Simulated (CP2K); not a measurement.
# Si2Ni (Fm-3m) in CP2K: settings compared, part 2 of 2

CP2K 2026.2. Earlier steps stand in the parts before.

### 3 Band structure, LDA, collinear spin, ferromagnetic start

Input file si2ni_bands.inp:

```
&GLOBAL
  PROJECT si2ni_bands
  RUN_TYPE ENERGY_FORCE
  PRINT_LEVEL LOW
&END GLOBAL
&FORCE_EVAL
  METHOD QS
  STRESS_TENSOR ANALYTICAL
  &DFT
    BASIS_SET_FILE_NAME BASIS_MOLOPT_UCL
    BASIS_SET_FILE_NAME BASIS_MOLOPT_UZH
    POTENTIAL_FILE_NAME GTH_POTENTIALS
    UKS T
    MULTIPLICITY 3
    &MGRID
      CUTOFF 600
      REL_CUTOFF 60
      NGRIDS 5
    &END MGRID
    &QS
      METHOD GPW
      EPS_DEFAULT 1.0E-9
    &END QS
    &KPOINTS
      SCHEME MONKHORST-PACK 9 9 9
      GAMMA_CENTERED T
      SYMMETRY T
      SYMMETRY_BACKEND SPGLIB
    &END KPOINTS
    &SCF
      SCF_GUESS ATOMIC
      EPS_SCF 1.0E-6
      MAX_SCF 150
      ADDED_MOS 15 17
      CHOLESKY OFF
      EPS_EIGVAL 1.0E-7
      &DIAGONALIZATION ON
        ALGORITHM STANDARD
      &END DIAGONALIZATION
      &MIXING ON
        METHOD PULAY_MIXING
        ALPHA 0.4
        BETA 1.5
        NBUFFER 6
      &END MIXING
      &SMEAR ON
        METHOD FERMI_DIRAC
        ELECTRONIC_TEMPERATURE [K] 1160.452
      &END SMEAR
    &END SCF
    &XC
      &XC_FUNCTIONAL
        &LDA_X
        &END LDA_X
        &LDA_C_PW
        &END LDA_C_PW
      &END XC_FUNCTIONAL
    &END XC
    &PRINT
      &KPOINTS ON
      &END KPOINTS
      &MULLIKEN ON
      &END MULLIKEN
      &MO ON
        ENERGIES T
        OCCUPATION_NUMBERS T
        &EACH
          QS_SCF 0
        &END EACH
        ADD_LAST NUMERIC
      &END MO
      &BAND_STRUCTURE
        FILE_NAME bands.bs
        ADDED_MOS 4
        &KPOINT_SET
          UNITS B_VECTOR
          NPOINTS 6
          SPECIAL_POINT GAMMA 0.00000000 0.00000000 0.00000000
          SPECIAL_POINT X 0.50000000 0.00000000 0.50000000
          SPECIAL_POINT W 0.50000000 0.25000000 0.75000000
          SPECIAL_POINT K 0.37500000 0.37500000 0.75000000
          SPECIAL_POINT GAMMA 0.00000000 0.00000000 0.00000000
          SPECIAL_POINT L 0.50000000 0.50000000 0.50000000
          SPECIAL_POINT U 0.62500000 0.25000000 0.62500000
          SPECIAL_POINT W 0.50000000 0.25000000 0.75000000
          SPECIAL_POINT L 0.50000000 0.50000000 0.50000000
          SPECIAL_POINT K 0.37500000 0.37500000 0.75000000
        &END KPOINT_SET
        &KPOINT_SET
          UNITS B_VECTOR
          NPOINTS 6
          SPECIAL_POINT U 0.62500000 0.25000000 0.62500000
          SPECIAL_POINT X 0.50000000 0.00000000 0.50000000
        &END KPOINT_SET
      &END BAND_STRUCTURE
    &END PRINT
  &END DFT
  &SUBSYS
    &CELL
      A 3.8226192591 0.0000000000 0.0000000000
      B 1.9113096295 3.3104853874 0.0000000000
      C 1.9113096295 1.1034951291 3.1211555552
      PERIODIC XYZ
    &END CELL
    &COORD
      Ni  0.0000000000 0.0000000000 0.0000000000
      Si  5.7339288886 3.3104853874 2.3408666664
      Si  1.9113096295 1.1034951291 0.7802888888
    &END COORD
    &KIND Ni
      BASIS_SET TZVP-MOLOPT-SR-GTH-q18
      POTENTIAL GTH-PADE-q18
      MAGNETIZATION 1.0
    &END KIND
    &KIND Si
      BASIS_SET TZVP-MOLOPT-PBE-GTH-q4
      POTENTIAL GTH-PADE-q4
    &END KIND
    &PRINT
      &ATOMIC_COORDINATES ON
      &END ATOMIC_COORDINATES
      &CELL ON
      &END CELL
      &SYMMETRY ON
      &END SYMMETRY
    &END PRINT
  &END SUBSYS
  &PRINT
    &FORCES ON
    &END FORCES
    &STRESS_TENSOR ON
    &END STRESS_TENSOR
  &END PRINT
&END FORCE_EVAL
```

Potentials or basis: GTH_POTENTIALS Ni GTH-PADE-q18, Si GTH-PADE-q4; TZVP-MOLOPT-SR-GTH, TZVP-MOLOPT-PBE-GTH basis.

Started as:

```console
$ OMP_NUM_THREADS=1 cp2k.psmp -i si2ni_bands.inp -o si2ni_bands.out
```

si2ni_bands.out:

```text

 CP2K| version string:                                       CP2K version 2026.2
 CP2K| Input file name                                           si2ni_bands.inp

 GLOBAL| Force Environment number                                              1
 GLOBAL| Basis set file name                                    BASIS_MOLOPT_UCL
 GLOBAL| Potential file name                                      GTH_POTENTIALS
 GLOBAL| MM Potential file name                                     MM_POTENTIAL
 GLOBAL| Coordinate file name                                      __STD_INPUT__
 GLOBAL| Method name                                                        CP2K
 GLOBAL| Project name                                                si2ni_bands
 GLOBAL| Run type                                                   ENERGY_FORCE
 GLOBAL| FFT library                                                       FFTW3
[... 6 lines left out ...]
 GLOBAL| Total number of message passing processes                             1
 GLOBAL| Number of threads for this process                                    1
 GLOBAL| CPU model name            Intel(R) Xeon(R) Platinum 8175M CPU @ 2.50GHz

[... 703 lines left out ...]
 KPOINTS| In units of b-vector [2pi/Bohr]
 KPOINTS| Special point     1           U     0.625000     0.250000     0.625000
 KPOINTS| Special point     2           X     0.500000     0.000000     0.500000

 ENERGY| Total FORCE_EVAL ( QS ) energy [hartree]           -177.218275134478489

 FORCES| Atomic forces [hartree/bohr]
 FORCES|   Atom     x               y               z               |f|
 FORCES|      1  2.15075226E-10  7.88151449E-10  1.11213027E-08   1.11512696E-08
 FORCES|      2  9.96426867E-09  1.38831381E-10  4.53653577E-09   1.09492503E-08
 FORCES|      3 -1.01843875E-08 -9.25972138E-10 -1.56596006E-08   1.87030014E-08
 FORCES| Sum    -5.04357797E-12  1.01069157E-12 -1.76211701E-12
 FORCES| Total atomic force                                       5.43730012E-12

 STRESS| Analytical stress tensor [bar]
 STRESS|                        x                   y                   z
 STRESS|      x       -5.07495499675E+04  -1.34759925978E-01  -2.58447512218E-02
 STRESS|      y       -1.34759925978E-01  -5.07482018382E+04   5.29942638928E-02
 STRESS|      z       -2.58447512218E-02   5.29942638928E-02  -5.07472429336E+04
 STRESS| 1/3 Trace                                            -5.07483315798E+04
 STRESS| Determinant                                          -1.30696905868E+14

 STRESS| Eigenvectors and eigenvalues of the analytical stress tensor [bar]
 STRESS|                        1                   2                   3
 STRESS| Eigenvalues  -5.07495634875E+04  -5.07481917195E+04  -5.07472395323E+04
 STRESS|      x           0.995133104905     -0.097468442878     -0.014491589461
 STRESS|      y           0.098142372339      0.993538426381      0.057004123155
 STRESS|      z           0.008841847867     -0.058148929037      0.998268763299
```

What came out:

| Item | Value |
| --- | --- |
| Free energy | -4822.3545 eV |
| Pressure | -5.1 GPa |
| Net moment | 0.00 μB per cell |
| Absolute moment | 0.00 μB per cell |
| Mulliken charges | Ni -1.21; Si +0.60 e |

Caveat: Mulliken charges move with the basis; the basis of atomic orbitals isn't converged, which shifts pressures, moduli and gaps.
